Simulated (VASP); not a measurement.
# BeSe: equation of state in MP2

BeSe, F-43m (no. 216), 2 atoms in the cell. HF, MP2 total energies; PAW potentials Se_GW, Be_GW (PBE set).

k mesh of the Hartree-Fock energy: 4 × 4 × 4; Volumes (share of the given one): 0.92, 0.96, 1, 1.04, 1.08; Algorithm: Laplace-transformed MP2.

## Input

INCAR.step1:
```
SYSTEM = BeSe
  ISMEAR = 0
  SIGMA = 0.01
  EDIFF = 1E-7
  PREC = Accurate
  LASPH = .TRUE.
  LREAL = .FALSE.
  LCHARG = .FALSE.
  ENCUT = 250
  GGA = PE
  LWAVE = .TRUE.
  ALGO = Normal
```

INCAR.step2:
```
SYSTEM = BeSe
  ISMEAR = 0
  SIGMA = 0.01
  EDIFF = 1E-6
  PREC = Accurate
  LASPH = .TRUE.
  LREAL = .FALSE.
  LCHARG = .FALSE.
  ENCUT = 250
  GGA = PE
  LHFCALC = .TRUE.
  AEXX = 1.0
  ALDAC = 0.0
  AGGAC = 0.0
  HFRCUT = -1
  PRECFOCK = Fast
  ALGO = All
  LWAVE = .FALSE.
  KPAR = 8
```

INCAR.step3:
```
SYSTEM = BeSe
  ISMEAR = 0
  SIGMA = 0.01
  EDIFF = 1E-6
  PREC = Accurate
  LASPH = .TRUE.
  LREAL = .FALSE.
  LCHARG = .FALSE.
  ENCUT = 250
  GGA = PE
  LWAVE = .TRUE.
  ALGO = Normal
```

INCAR.step4, as INCAR.step3 but for:
```
- EDIFF = 1E-6
- ALGO = Normal
+ EDIFF = 1E-7
+ LHFCALC = .TRUE.
+ AEXX = 1.0
+ ALDAC = 0.0
+ AGGAC = 0.0
+ HFRCUT = -1
+ PRECFOCK = Fast
+ LORBITALREAL = .TRUE.
+ ALGO = All
```

INCAR.step5, as INCAR.step4 but for:
```
- EDIFF = 1E-7
- ALGO = All
+ EDIFF = 1E-8
+ ALGO = Exact
+ NELM = 1
+ NBANDS = 283
```

INCAR.step6, as INCAR.step5 but for:
```
- HFRCUT = -1
- ALGO = Exact
- NELM = 1
- NBANDS = 283
- LWAVE = .TRUE.
+ ALGO = ACFDTRK
+ NOMEGA = 6
+ LMP2LT = .TRUE.
+ KPAR = 4
+ NBANDS = 288
+ LWAVE = .FALSE.
```

INCAR.step11, as INCAR.step6 but for:
```
- ALGO = ACFDTRK
- NOMEGA = 6
- LMP2LT = .TRUE.
- KPAR = 4
- NBANDS = 288
- LWAVE = .FALSE.
+ HFRCUT = -1
+ ALGO = Exact
+ NELM = 1
+ NBANDS = 287
+ LWAVE = .TRUE.
```

INCAR.step17, as INCAR.step11 but for:
```
- NBANDS = 287
+ NBANDS = 302
```

INCAR.step18, as INCAR.step17 but for:
```
- HFRCUT = -1
- ALGO = Exact
- NELM = 1
- NBANDS = 302
- LWAVE = .TRUE.
+ ALGO = ACFDTRK
+ NOMEGA = 6
+ LMP2LT = .TRUE.
+ KPAR = 4
+ NBANDS = 304
+ LWAVE = .FALSE.
```

INCAR.step23, as INCAR.step18 but for:
```
- ALGO = ACFDTRK
- NOMEGA = 6
- LMP2LT = .TRUE.
- KPAR = 4
- NBANDS = 304
- LWAVE = .FALSE.
+ HFRCUT = -1
+ ALGO = Exact
+ NELM = 1
+ NBANDS = 310
+ LWAVE = .TRUE.
```

INCAR.step24, as INCAR.step23 but for:
```
- HFRCUT = -1
- ALGO = Exact
- NELM = 1
- NBANDS = 310
- LWAVE = .TRUE.
+ ALGO = ACFDTRK
+ NOMEGA = 6
+ LMP2LT = .TRUE.
+ KPAR = 4
+ NBANDS = 312
+ LWAVE = .FALSE.
```

INCAR.step29, as INCAR.step24 but for:
```
- ALGO = ACFDTRK
- NOMEGA = 6
- LMP2LT = .TRUE.
- KPAR = 4
- NBANDS = 312
- LWAVE = .FALSE.
+ HFRCUT = -1
+ ALGO = Exact
+ NELM = 1
+ NBANDS = 331
+ LWAVE = .TRUE.
```

INCAR.step30, as INCAR.step29 but for:
```
- HFRCUT = -1
- ALGO = Exact
- NELM = 1
- NBANDS = 331
- LWAVE = .TRUE.
+ ALGO = ACFDTRK
+ NOMEGA = 6
+ LMP2LT = .TRUE.
+ KPAR = 4
+ NBANDS = 336
+ LWAVE = .FALSE.
```

KPOINTS.step1:
```
k-points
0
Gamma
  4 4 4
```

KPOINTS.step3:
```
k-points
0
Gamma
  3 3 3
```

POSCAR.step1:
```
BeSe
1.0
    0.0000000000      2.4655126745      2.4655126745
    2.4655126745      0.0000000000      2.4655126745
    2.4655126745      2.4655126745      0.0000000000
Se Be
1 1
Direct
    0.7500000000      0.7500000000      0.7500000000
    0.0000000000      0.0000000000      0.0000000000
```

POSCAR.step7:
```
BeSe
1.0
    0.0000000000      2.5007390434      2.5007390434
    2.5007390434      0.0000000000      2.5007390434
    2.5007390434      2.5007390434      0.0000000000
Se Be
1 1
Direct
    0.7500000000      0.7500000000      0.7500000000
    0.0000000000      0.0000000000      0.0000000000
```

POSCAR.step13:
```
BeSe
1.0
    0.0000000000      2.5350000000      2.5350000000
    2.5350000000      0.0000000000      2.5350000000
    2.5350000000      2.5350000000      0.0000000000
Se Be
1 1
Direct
    0.7500000000      0.7500000000      0.7500000000
    0.0000000000      0.0000000000      0.0000000000
```

POSCAR.step19:
```
BeSe
1.0
    0.0000000000      2.5683590887      2.5683590887
    2.5683590887      0.0000000000      2.5683590887
    2.5683590887      2.5683590887      0.0000000000
Se Be
1 1
Direct
    0.7500000000      0.7500000000      0.7500000000
    0.0000000000      0.0000000000      0.0000000000
```

POSCAR.step25:
```
BeSe
1.0
    0.0000000000      2.6008734149      2.6008734149
    2.6008734149      0.0000000000      2.6008734149
    2.6008734149      2.6008734149      0.0000000000
Se Be
1 1
Direct
    0.7500000000      0.7500000000      0.7500000000
    0.0000000000      0.0000000000      0.0000000000
```

Commands (each step's output is kept before the next begins):
```
cat potpaw_PBE.64/Se_GW/POTCAR potpaw_PBE.64/Be_GW/POTCAR > POTCAR
cp INCAR.step1 INCAR
cp KPOINTS.step1 KPOINTS
cp POSCAR.step1 POSCAR
mpirun -np 8 vasp_std > vasp.out
cp INCAR.step2 INCAR
mpirun -np 8 vasp_std > vasp.out
rm WAVECAR CHG
cp INCAR.step3 INCAR
cp KPOINTS.step3 KPOINTS
mpirun -np 8 vasp_std > vasp.out
cp INCAR.step4 INCAR
mpirun -np 8 vasp_std > vasp.out
cp INCAR.step5 INCAR
mpirun -np 8 vasp_std > vasp.out
cp INCAR.step6 INCAR
mpirun -np 8 vasp_std > vasp.out
rm WAVECAR CHG
cp INCAR.step1 INCAR
cp KPOINTS.step1 KPOINTS
cp POSCAR.step7 POSCAR
mpirun -np 8 vasp_std > vasp.out
cp INCAR.step2 INCAR
mpirun -np 8 vasp_std > vasp.out
rm WAVECAR CHG
cp INCAR.step3 INCAR
cp KPOINTS.step3 KPOINTS
mpirun -np 8 vasp_std > vasp.out
cp INCAR.step4 INCAR
mpirun -np 8 vasp_std > vasp.out
cp INCAR.step11 INCAR
mpirun -np 8 vasp_std > vasp.out
cp INCAR.step6 INCAR
mpirun -np 8 vasp_std > vasp.out
rm WAVECAR CHG
cp INCAR.step1 INCAR
cp KPOINTS.step1 KPOINTS
cp POSCAR.step13 POSCAR
mpirun -np 8 vasp_std > vasp.out
cp INCAR.step2 INCAR
mpirun -np 8 vasp_std > vasp.out
rm WAVECAR CHG
cp INCAR.step3 INCAR
cp KPOINTS.step3 KPOINTS
mpirun -np 8 vasp_std > vasp.out
cp INCAR.step4 INCAR
mpirun -np 8 vasp_std > vasp.out
cp INCAR.step17 INCAR
mpirun -np 8 vasp_std > vasp.out
cp INCAR.step18 INCAR
mpirun -np 8 vasp_std > vasp.out
rm WAVECAR CHG
cp INCAR.step1 INCAR
cp KPOINTS.step1 KPOINTS
cp POSCAR.step19 POSCAR
mpirun -np 8 vasp_std > vasp.out
cp INCAR.step2 INCAR
mpirun -np 8 vasp_std > vasp.out
rm WAVECAR CHG
cp INCAR.step3 INCAR
cp KPOINTS.step3 KPOINTS
mpirun -np 8 vasp_std > vasp.out
cp INCAR.step4 INCAR
mpirun -np 8 vasp_std > vasp.out
cp INCAR.step23 INCAR
mpirun -np 8 vasp_std > vasp.out
cp INCAR.step24 INCAR
mpirun -np 8 vasp_std > vasp.out
rm WAVECAR CHG
cp INCAR.step1 INCAR
cp KPOINTS.step1 KPOINTS
cp POSCAR.step25 POSCAR
mpirun -np 8 vasp_std > vasp.out
cp INCAR.step2 INCAR
mpirun -np 8 vasp_std > vasp.out
rm WAVECAR CHG
cp INCAR.step3 INCAR
cp KPOINTS.step3 KPOINTS
mpirun -np 8 vasp_std > vasp.out
cp INCAR.step4 INCAR
mpirun -np 8 vasp_std > vasp.out
cp INCAR.step29 INCAR
mpirun -np 8 vasp_std > vasp.out
cp INCAR.step30 INCAR
mpirun -np 8 vasp_std > vasp.out
```

## Result

- MP2 volume at rest (Å³/atom): 17.05
- MP2 bulk modulus (GPa): 68
- PBE volume at rest (Å³/atom): 17.51
- PBE bulk modulus (GPa): 75
- Hartree-Fock volume at rest (Å³/atom): 18.03
- Hartree-Fock bulk modulus (GPa): 80

Energy against volume (meV/atom, each curve from its lowest point):

| Volume (Å³/atom) | PBE | Hartree-Fock | MP2 total |
|---|---|---|---|
| 14.99 | 109.9 | 167.8 | 77.1 |
| 15.64 | 56.3 | 95.8 | 31.8 |
| 16.29 | 22.4 | 46.2 | 8.1 |
| 16.94 | 4.4 | 15.2 | 0 |
| 17.59 | 0 | 0 | 3.3 |

Limits: The MP2 correlation energy is summed on a 3×3×3 mesh only, so its volume and modulus aren't fully converged; the Hartree-Fock minimum lies beyond the computed volumes, so it's extrapolated.

VASP 6.6.1 took 2178 s on 8 cores (Intel Xeon Platinum 8488C (Sapphire Rapids)), a shared host.
